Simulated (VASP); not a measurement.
A run of VASP 6.6.1 is set up as follows.

The input INCAR:

```
PREC = Accurate
ENCUT = 520
EDIFF = 1E-7
ISMEAR = -1
SIGMA = 0.05
LREAL = False
LASPH = True
NELM = 60
ALGO = Normal
ISIF = 2
LWAVE = False
LCHARG = False
GGA = PE
NBANDS = 26
```

File KPOINTS:

```
regular mesh
0
Gamma
  8 8 4
```

File POSCAR:

```
ZnSe
1.0
    3.9800000000      0.0000000000      0.0000000000
   -1.9900000000      3.4467811071      0.0000000000
    0.0000000000      0.0000000000      6.5300000000
Se Zn
2 2
Direct
    0.6666666667      0.3333333333      0.8850000000
    0.3333333333      0.6666666667      0.3850000000
    0.6666666667      0.3333333333      0.5000000000
    0.3333333333      0.6666666667      0.0000000000
```

Potentials or basis: VASP PAW PBE potentials, release 64 (Se, Zn).

Run with:

```console
$ cat potpaw_PBE.64/Se/POTCAR potpaw_PBE.64/Zn/POTCAR > POTCAR
$ mpirun -np 1 vasp_std > vasp.out
```

Problem. Predict the largest force.

Solution. 0.365 eV/Å.

Problem. Estimate the band gap on the k mesh.

Solution. 1.43 eV, direct.

Problem. Estimate the pressure.

Solution. 3.7 GPa.

Stress tensor (GPa, compression positive):
```
4.45 0.00 0.00
0.00 4.45 0.00
0.00 0.00 2.15
```

PBE gaps usually lie below the measured ones, often by a third to a half.

Cost: the PBE single point behind this (4 atoms in its input) took 62 s (wall time) on one MPI rank of Intel Xeon Platinum 8488C (Sapphire Rapids). The host was shared with other jobs, which can slow a run.
